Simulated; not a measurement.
Density of states of Cs2O

```
Cs O
1.0
     2.12800    1.22860    6.33000
    -2.12800    1.22860    6.33000
     0.00000   -2.45720    6.33000
Cs O
2 1
Direct
  0.25600 0.25600 0.25600
  0.74400 0.74400 0.74400
  0.00000 0.00000 0.00000
```

Conventional cell: a = 4.256 Å, b = 4.256 Å, c = 18.990 Å, α = 90.00°, β = 90.00°, γ = 120.00°. Cs (atom 1) has 3 O at 2.86 Å as nearest neighbours. Around O (atom 3) lie 6 Cs at 2.86 Å.

The cell is COD entry 9009127, as deposited and not checked against the literature; nothing was relaxed.

Spin–orbit coupling is left out, though it moves levels of the heavy atoms by tenths of an eV or more.

Computed with DFT, PBE, all-electron LAPW, scalar-relativistic.

The runs use a Γ-centred 7×7×7 k mesh, Fermi–Dirac smearing of 0.01 eV, basis error target 0.5 meV/atom, no spin polarisation.

States per eV and cell, averaged over 0.4 eV, from -9.4 to 4.4 eV, with energies (bin centres) from the valence-band top; empty bins are left out. The partial columns, the largest 4 alone, are projections on Löwdin-orthogonalised atomic shells (those that the program's projection atoms carry: the occupied ones and, for some elements, an empty d or f shell; other empty shells have no column), summed over atoms of an element. Weights on diffuse s and p shells depend on that basis and aren't pure angular character.

| E (eV) | total | Cs 5p | O 2p | Cs 6s | O 2s |
| --- | --- | --- | --- | --- | --- |
| -9.3 | 0.52 | 0.50 | 0.02 | 0.01 | 0.00 |
| -8.9 | 5.69 | 5.38 | 0.14 | 0.12 | 0.04 |
| -8.5 | 5.74 | 5.45 | 0.10 | 0.08 | 0.09 |
| -8.1 | 11.21 | 10.87 | 0.12 | 0.08 | 0.12 |
| -7.7 | 6.84 | 6.76 | 0.04 | 0.01 | 0.01 |
| -0.9 | 0.69 | 0.01 | 0.54 | 0.10 | 0.00 |
| -0.5 | 8.51 | 0.19 | 7.27 | 0.50 | 0.00 |
| -0.1 | 5.80 | 0.20 | 5.14 | 0.11 | 0.00 |
| 1.5 | 0.08 | 0.00 | 0.00 | 0.05 | 0.01 |
| 1.9 | 0.29 | 0.02 | 0.03 | 0.18 | 0.01 |
| 2.3 | 1.11 | 0.08 | 0.10 | 0.70 | 0.02 |
| 2.7 | 3.43 | 0.12 | 0.19 | 1.53 | 0.02 |
| 3.1 | 2.08 | 0.01 | 0.04 | 0.33 | 0.00 |
| 3.5 | 4.58 | 0.04 | 0.20 | 1.23 | 0.02 |
| 3.9 | 2.24 | 0.01 | 0.06 | 0.35 | 0.00 |
| 4.3 | 1.38 | 0.00 | 0.02 | 0.09 | 0.00 |

**Question.** Which of the resolved shells contributes most in the top eV of the valence band?

**Answer.** O 2p, with 86 % of all states there; Cs 6s follows with 5 %.

The run behind this (3 atoms in its input) took 35 s on one thread (processor not recorded). The program was a development build.
